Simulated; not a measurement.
HfGeS:

```
Hf Ge S
1.0
     3.61000    0.00000    0.00000
     0.00000    3.61000    0.00000
     0.00000    0.00000    7.94000
Hf Ge S
2 2 2
Direct
  0.50000 0.00000 0.72500
  0.00000 0.50000 0.27500
  0.50000 0.50000 0.00000
  0.00000 0.00000 0.00000
  0.50000 0.00000 0.38300
  0.00000 0.50000 0.61700
```

| Item | Value |
| --- | --- |
| Program | unnamed code |
| Task | single point |
| Functional | PBE |
| Potentials or basis | built-in PAW |
| Cutoff | 420 eV (not typed: the program's choice for these potentials) |
| k mesh | 7 × 7 × 4 |
| Occupations | fermi-dirac, width 0.05 eV |
| Spin | no spin polarisation |

On this cell: pressure 2.7 GPa; largest force 0.160 eV/Å; band gap on the k mesh none (metal or under the smearing width).

The same run follows on a disturbed copy (atoms moved at random, drawn with an rms of 0.05 Å):

```
CELL_PARAMETERS angstrom
3.61000 0.00000 0.00000
0.00000 3.61000 0.00000
0.00000 0.00000 7.94000
ATOMIC_POSITIONS crystal
Hf 0.49704 0.99113 0.72519
Hf 0.00902 0.48909 0.27552
Ge 0.49077 0.48145 0.99272
Ge 0.98996 0.00160 0.00540
S 0.49451 0.00457 0.38108
S 0.00197 0.49570 0.62176
```

Question: What does the disturbed cell give?

Answer: The energy (extrapolated to zero smearing) moves by +10.5 meV/atom; pressure 3.1 GPa; largest force 0.722 eV/Å; band gap on the k mesh none (metal or under the smearing width).

Forces in eV/Å, atoms in the order of the input:
```
Hf   0.029 -0.057 -0.075
Hf  -0.407  0.426  0.005
Ge   0.151  0.514  0.484
Ge   0.075 -0.528 -0.262
S    0.303 -0.364  0.058
S   -0.151  0.010 -0.210
```

Stress tensor (GPa, compression positive):
```
 2.62 -0.12 -0.14
-0.12  3.64  0.38
-0.14  0.38  3.00
```

Timing: of two timed runs behind this (PBE single point; inputs of 6 atoms), the shorter needed 2.9 s of wall time and the longer 13 s, on 2 threads of Intel Xeon 6975P-C (Granite Rapids). Launch command: `dft run input.yaml --threads 2 --pin off --max-ram 5120MiB --backend cpu --events-out ev --progress --plain --runs-dir out`. The hosts were shared, so the times are rough. The program was a development build.
